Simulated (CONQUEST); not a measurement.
## HgTe (Coloradoite) under changes of volume

One of the cells (33.215 Å³/atom); the others are scaled copies at fixed shape and fractional positions:

```xyz
4
Lattice="4.5460 0.0000 0.0000 0.0000 4.5460 0.0000 0.0000 0.0000 6.4290" Properties=species:S:1:pos:R:3 pbc="T T T"
Hg    0.0000    0.0000    0.0000
Hg    2.2730    2.2730    3.2145
Te    0.0000    2.2730    1.6073
Te    2.2730    0.0000    4.8217
```

```yaml
Program: CONQUEST 1.3
Functional: PBEsol
Potentials_or_basis: PseudoDojo NC PBEsol, DZP, grid of 48 × 48 × 60 points
k_mesh: 6 × 6 × 4
Occupations: fermi-dirac, width 0.05 eV
Spin: no spin polarisation
```

```csv
volume (Å³/atom),energy over the lowest point (meV/atom),pressure (GPa)
31.223,76.68,6.8
31.887,51.45,5.3
32.551,31.96,4.0
33.215,17.68,2.9
33.880,7.79,1.9
34.544,?,?
35.208,0.00,0.1
```

What does the run at 34.544 Å³/atom give?

Energy over the lowest point 2.04 meV/atom; pressure 0.9 GPa.

Worked out: A Birch-Murnaghan fit of order 3 (a polynomial in V^(-2/3)) to the other rows has its minimum at 35.30 Å³/atom, just outside them, with B0 = V·E''(V) = 41 GPa and B' = 5.1. It gives 2.10 meV/atom at 34.544 Å³/atom, against the run's 2.04, and -dE/dV = 0.9 GPa, against 0.9.

Energies are extrapolated to zero smearing.

Caveats: the basis of atomic orbitals isn't converged, which shifts pressures, moduli and gaps; the run breaks the cell's symmetry a little (some runs).

Time and hardware: 7 timed runs behind this (PBEsol equation of state) took 53 to 61 s of wall time each (median 58 s), on one thread of Intel Xeon Platinum 8375C (Ice Lake). Launch command: `OMP_NUM_THREADS=1 Conquest`. The hosts were shared with other jobs, which can slow a run.
